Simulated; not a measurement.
# CSO (R3m): a series of runs

One crystal, CSO, is run at these levels: PBEsol+D3(BJ), revPBE0+D3(BJ)-ATM, PBEsol; tasks: atomic charges, electron localisation function, single point, relaxation of the atoms.

All numbers are computed with an electronic-structure code; they aren't measurements. Logs are shortened: lines on timing, memory, paths and dates and some standing lists are left out, and cuts for length are marked.

### 1 The structure

It takes space group R3m (No. 160, trigonal). Conventional cell: a = 6.588 Å, b = 6.588 Å, c = 6.071 Å, α = 90.00°, β = 90.00°, γ = 120.00°. S (site symmetry 3m) has 1 C at 1.56 Å as nearest neighbours. O (site symmetry 3m) is surrounded by 1 C at 1.18 Å. C (site symmetry 3m) has 1 O at 1.18 Å as nearest neighbours.

The cell comes from a database or a generator and needn't be the stable form of this composition.

### 2 Atomic charges, PBEsol+D3(BJ)

input.yaml reads:

```yaml
crystal:
  lattice: { a: 6.58797805, b: 6.58797805, c: 6.07055873, alpha: 90.0, beta: 90.0, gamma: 120.0 }
  space_group: 160
  reduce_to_primitive: true
  atoms:
    - { symbol: S, wyckoff: "3a", position: [0.0, 0.0, 0.541004] }
    - { symbol: O, wyckoff: "3a", position: [0.0, 0.0, 0.991493] }
    - { symbol: C, wyckoff: "3a", position: [0.0, 0.0, 0.797703] }
hamiltonian:
  xc: pbesol
  pseudopotentials: { kind: paw }
  dispersion: d3bj
kpoints:
  mp_grid: { grid: [7, 7, 7] }
scf:
  occupations: { method: tetrahedron }
output:
  forces: true
  stress: true
  bader: true
  populations: intrinsic
```

Potentials or basis: built-in PAW.

Launch:

```
> dft run input.yaml --threads 2 --pin off --max-ram 5120MiB --backend cpu --events-out ev --progress --plain --runs-dir out
```

Standard output:

```text
Warning: output.forces, output.stress, relax.cell or npt_langevin: where a Kohn–Sham band that disperses or a degenerate level is filled in part under the method tetrahedron, the forces or the stress that this run publishes need not agree with its energy (scf.occupations.method in the input reference, under Limitations); prefer a smearing scheme for the forces or the stress
Warning: RAYON_NUM_THREADS=2 ignored (pool sized by the plan → 2); use --threads N
crystal.space_group: 160 is read as R3m (hexagonal axes, obverse): the typed cell holds S3O3C3 (S 3a, O 3a, C 3a). Least distances (Å): S–S 4.308, S–O 2.735, S–C 1.558, O–O 4.308, O–C 1.176, C–C 4.308
crystal.space_group generates its sites in this order, which a site index counts, at these fractional coordinates of the primitive cell where crystal.reduce_to_primitive is true, and else of the cell that is read (crystal.supercell repeats the list replica by replica, and crystal.defects acts on that): 0: S [0.541004, 0.541004, 0.541004]; 1: O [0.991493, 0.991493, 0.991493]; 2: C [0.797703, 0.797703, 0.797703];
Engine: dft, x86_64-unknown-linux-gnu
Pseudopotentials: kind: paw
Pseudopotential: S, paw, valence charge 6, recommended cutoff 420 eV (normal), S.paw
Pseudopotential: O, paw, valence charge 6, recommended cutoff 420 eV (normal), O.paw
Pseudopotential: C, paw, valence charge 4, recommended cutoff 420 eV (normal), C.paw
Functional definition: PBEsol
  exchange = pbesol_x
  correlation = pbesol_c
Crystal: 3 atoms, lattice volume = 76.058 Å³
Basis set: ecut = 420 eV, 1453 PW (Γ), exchange–correlation on 60×60×60 points (8 copies of the dense FFT grid, shifted against one another)
Bands: 12, of which v1, the nominal top of the filled ones, is band 8 counted from 1 (7 counted from 0)
Symmetry: 6 space group operations
Space group: R3m (ITA 160), of the structure as read, at distance tolerance 4.2e-5 Å
k-points: 44 of 343 (time reversal used)
Non-local potential: S, projectors of the file, l = 0: 2, l = 1: 2, l = 2: 2
Non-local potential: O, projectors of the file, l = 0: 2, l = 1: 2, l = 2: 1
Non-local potential: C, projectors of the file, l = 0: 2, l = 1: 2, l = 2: 1
PAW form: soft (Blöchl's): semilocal exchange-correlation on the pseudo side does not see the compensation charge
PAW frozen core: S, regenerated for the run's functional, and the local potential with it (the file was generated under x = pbe(κ = 0.804, μ = 0.2195149727645171), c = pbe(β = 0.06672455060314922))
PAW frozen core: O, regenerated for the run's functional, and the local potential with it (the file was generated under x = pbe(κ = 0.804, μ = 0.2195149727645171), c = pbe(β = 0.06672455060314922))
PAW frozen core: C, regenerated for the run's functional, and the local potential with it (the file was generated under x = pbe(κ = 0.804, μ = 0.2195149727645171), c = pbe(β = 0.06672455060314922))
PAW one-centre angular grid: S, 110 points (default); XC on 64 Gauss nodes
PAW one-centre angular grid: O, 110 points (default); XC on 64 Gauss nodes
PAW one-centre angular grid: C, 110 points (default); XC on 64 Gauss nodes
Initial density: superposition of atomic densities (neutral atoms: chi_scale 0, normalization atom), corrected by the library's trained network
Initial wavefunctions: pseudopotential atomic-orbital guess
Functional: x = pbesol(κ = 0.804, μ = 0.12345679012345678), c = pbesol(β = 0.046)
SCF iter   1: F=—  HF=-1691.494769 eV  |F-HF|=—  |Δ(HF+E_count)|=         —  Δρ=6.21e-3  dr2=3.77e-2  ethr=1.77e-3  ⟨swp⟩=6.0  Hψ=3835  notcnv=0
preconditioner: auto → none  [insulator: Δε(μ)=4.950 eV  Ē_g=11.294 eV  n_scr=12 (ndim 8)  ℏωp=15.9 eV  f_vac=0.211  ε∞_Penn≈3.0]
SCF iter   2: F=—  HF=-1691.494825 eV  |F-HF|=—  |Δ(HF+E_count)|=   5.56e-5  Δρ=5.22e-3  dr2=3.59e-2  ethr=2.36e-4  ⟨swp⟩=3.0  Hψ=1375  notcnv=0
SCF iter   3: F=—  HF=-1691.487345 eV  |F-HF|=—  |Δ(HF+E_count)|=   7.48e-3  Δρ=1.19e-3  dr2=7.28e-4  ethr=2.24e-4  ⟨swp⟩=3.0  Hψ=961  notcnv=0
SCF iter   4: F=—  HF=-1691.488141 eV  |F-HF|=—  |Δ(HF+E_count)|=   7.96e-4  Δρ=5.59e-4  dr2=2.56e-4  ethr=4.55e-6  ⟨swp⟩=2.0  Hψ=1056  notcnv=0
SCF iter   5: F=—  HF=-1691.488268 eV  |F-HF|=—  |Δ(HF+E_count)|=   1.27e-4  Δρ=1.79e-4  dr2=1.48e-5  ethr=1.60e-6  ⟨swp⟩=2.0  Hψ=970  notcnv=0
SCF iter   6: F=—  HF=-1691.488342 eV  |F-HF|=—  |Δ(HF+E_count)|=   7.46e-5  Δρ=4.41e-5  dr2=9.34e-7  ethr=9.22e-8  ⟨swp⟩=3.0  Hψ=1007  notcnv=0
SCF iter   7: F=-1691.488348 eV  HF=-1691.488348 eV  |F-HF|=1.72e-7  |Δ(HF+E_count)|=   5.48e-6  Δρ=9.21e-6  dr2=4.02e-8  ethr=6.25e-10  ⟨swp⟩=4.0  Hψ=2662  notcnv=0
SCF 1 converged in 7 iterations: F = -1691.488348 eV  dr2 = 4.02e-8
SCF converged after 7 iterations
Stability not checked: this state was not tested for a lower state beside it, because cold or Methfessel-Paxton smearing, or corrected tetrahedra, fill the levels in a way that the test cannot read (fill_not_monotonic; see scf.lower_state_search)
Free energy (F): -1691.488348 eV
Harris-Foulkes:  -1691.488348 eV  (|F-HF|=1.72e-7)
Internal energy: -1691.488348 eV  (E = F + TS)
E sigma→0 (E₀):  -1691.488348 eV
Fermi energy:    -1.782080 eV
--- Per-component energies (eV) ---
  E_band       = -136.181814
  E_kinetic    = 364.089464
  E_local      = -1040.216320  (includes V_loc(G=0)·N_el)
  E_nonlocal   = 106.032741
  E_hartree    = 357.375037
  E_xc         = -211.758250
  E_vxc        = -233.321680  (∫ρ·V_xc dr)
  E_paw        = -831.913919  (= ΣΔE_a)
  E_vpaw       = -47.518422  (= ΣTr[D̂ρ^β])
  E_aug_tail   = 0.002437  (compensation charges beyond the density's cutoff)
  E_ewald      = -435.007134
  E_disp       = -0.210742  (pairwise vdW)
  E_core_change = 0.118338  (= ΣΔE_core)
  E_smearing   = -0.000000  (= −TS)
  E_closure    = -0.000000  (closes the sum)
  Σ components = -1691.488348   (vs F -1691.488348, Δ=0.00e0)
--- Forces (eV/Å), atoms counted from 1 ---
  atom   1  S     -0.00000000     0.00000000    -0.16268465
  atom   2  O     -0.00000000    -0.00000000    -0.89185628
  atom   3  C      0.00000000     0.00000000     1.05465993
  max |Σ_I F_I| component: 1.19e-4 eV/Å
--- Stress (GPa, compression-positive) ---
       -0.515018       0.000000      -0.000000
        0.000000      -0.515018      -0.000000
       -0.000000      -0.000000      -2.319035
  P = ⅓ Tr σ = -1.1164 GPa (-11.164 kbar)
--- Band table (eV; the first three rows and the last of 44) ---
  k-point 0: bands = ["-22.7816", "-15.1180", "-8.1617", "-5.8897", "-5.8897", "-5.7990", "-1.9096", "-1.9096", "3.1730", "3.1730", "3.8324", "6.7819"]
  k-point 1: bands = ["-22.7800", "-15.1163", "-8.1042", "-5.9807", "-5.8925", "-5.8478", "-1.9689", "-1.8848", "3.1951", "3.2358", "4.1826", "6.7677"]
  k-point 2: bands = ["-22.7765", "-15.1124", "-7.9540", "-6.2231", "-5.9330", "-5.8984", "-2.0950", "-1.8283", "3.2448", "3.4640", "4.9950", "6.7407"]
  k-point 43: bands = ["-22.7619", "-15.0428", "-7.8730", "-6.2527", "-6.2097", "-6.2054", "-2.2445", "-2.2100", "3.8520", "3.8865", "5.8125", "7.6727"]
--- intrinsic populations: 3 sites ---
  site symbol       q [e]
     0      S      5.9113
     1      O      6.2816
     2      C      3.8070
  spilling = 0.000000 (of n_electrons = 16.000000)
--- Bader charges: 3 sites ---
  site symbol  charge [e]  shift [e]
     0      S      0.5521     0.0139
     1      O     -1.0871     0.0049
     2      C      0.5350     0.0090
  estimated error of the sums over rays = 4.3e-4 e
```

It took 17 s on 2 threads of Intel Xeon 6975P-C (Granite Rapids), shared host; peak memory 0.43 GiB.

What came out:

| Item | Value |
| --- | --- |
| Free energy | -1691.4883 eV |
| Pressure | -1.1 GPa |
| Largest force | 1.055 eV/Å |
| Band gap on the k mesh | 4.91 eV, indirect (least direct gap 5.04 eV) |
| Bader charges | S +0.55; O -1.09; C +0.54 e |

Forces in eV/Å, atoms in the order of the input:
```
S    0.000  0.000 -0.163
O    0.000  0.000 -0.892
C    0.000  0.000  1.055
```

Caveat: odd divisions of the mesh miss points on the zone boundary, where band edges often lie, so the gap on the mesh can be too wide; the PAW data sets come from PBE, with cores solved anew for the run's functional, which leaves a small shift of forces and pressure; forces of over 1 eV/Å show positions far from the minimum, so gaps and moduli don't describe the material at rest; with tetrahedron occupations forces and stress needn't match the slope of the energy.

### 3 Electron localisation function, revPBE0+D3(BJ)-ATM (atoms moved at random, drawn with an rms of 0.1 Å)

input.yaml reads:

```yaml
crystal:
  lattice:
    - [3.2939890256, 1.9017854506, 2.0235195782]
    - [-3.2939890256, 1.9017854506, 2.0235195782]
    - [0.0, -3.8035709013, 2.0235195782]
  atoms:
    - { symbol: S, position: [0.545777, 0.536567, 0.563273] }
    - { symbol: O, position: [0.998208, 0.999343, 0.995616] }
    - { symbol: C, position: [0.798732, 0.793645, 0.808348] }
hamiltonian:
  xc: revpbe0
  pseudopotentials: { kind: paw, core: large }
  dispersion: d3bjatm
kpoints:
  mp_grid: { grid: [4, 4, 4] }
scf:
  occupations: { method: fermi_dirac, width: 0.05 }
output:
  forces: true
  stress: true
  eigenvalues: true
  write_density: true
  write_potential: true
  elf: true
  volumetric_format: npy
```

Potentials or basis: built-in PAW.

Launch:

```
> dft run input.yaml --threads 2 --pin off --max-ram 5120MiB --backend cpu --events-out ev --progress --plain --runs-dir out
```

It took 28 s on 2 threads of Intel Xeon 6975P-C (Granite Rapids), shared host; peak memory 1.6 GiB.

Results (log left out):

```
Free energy            : -1724.0473 eV
Pressure               : -2.5 GPa
Largest force          : 5.019 eV/Å
Band gap on the k mesh : 7.11 eV, indirect (least direct gap 7.27 eV)
```

Forces in eV/Å, atoms in the order of the input:
```
S    0.025 -0.076 -1.192
O    0.097 -0.277 -3.813
C   -0.123  0.353  5.005
```

Stress tensor (GPa, compression positive):
```
-0.51  0.00  0.14
 0.00 -0.58 -0.39
 0.14 -0.39 -6.28
```

Levels at points of the mesh, in eV from the valence-band top:
| k point | band 6 | band 7 | band 8 | band 9 | band 10 | band 11 |
| --- | --- | --- | --- | --- | --- | --- |
| (0.00, 0.00, 0.00) | -4.30 | -0.18 | -0.16 | 7.11 | 7.21 | 7.97 |
| (0.00, 0.00, -0.50) | -4.32 | -0.46 | -0.05 | 7.29 | 7.77 | 10.41 |
| (0.00, -0.50, 0.00) | -4.34 | -0.40 | 0.00 | 7.28 | 7.72 | 10.41 |
| (0.00, -0.50, -0.50) | -4.38 | -0.18 | -0.14 | 7.17 | 7.52 | 9.61 |
| (-0.50, 0.00, 0.00) | -4.33 | -0.43 | -0.02 | 7.28 | 7.74 | 10.42 |
| (-0.50, 0.00, -0.50) | -4.38 | -0.19 | -0.14 | 7.15 | 7.49 | 9.62 |
| (-0.50, -0.50, 0.00) | -4.38 | -0.15 | -0.13 | 7.22 | 7.55 | 9.57 |
| (-0.50, -0.50, -0.50) | -4.67 | -0.53 | -0.44 | 7.96 | 7.97 | 10.27 |

Caveat: the PAW data sets come from PBE, with cores solved anew for the run's functional, which leaves a small shift of forces and pressure; the thresholds are loose for stress. A k mesh can miss the band edges.

(Continued in part 2 of 2.)
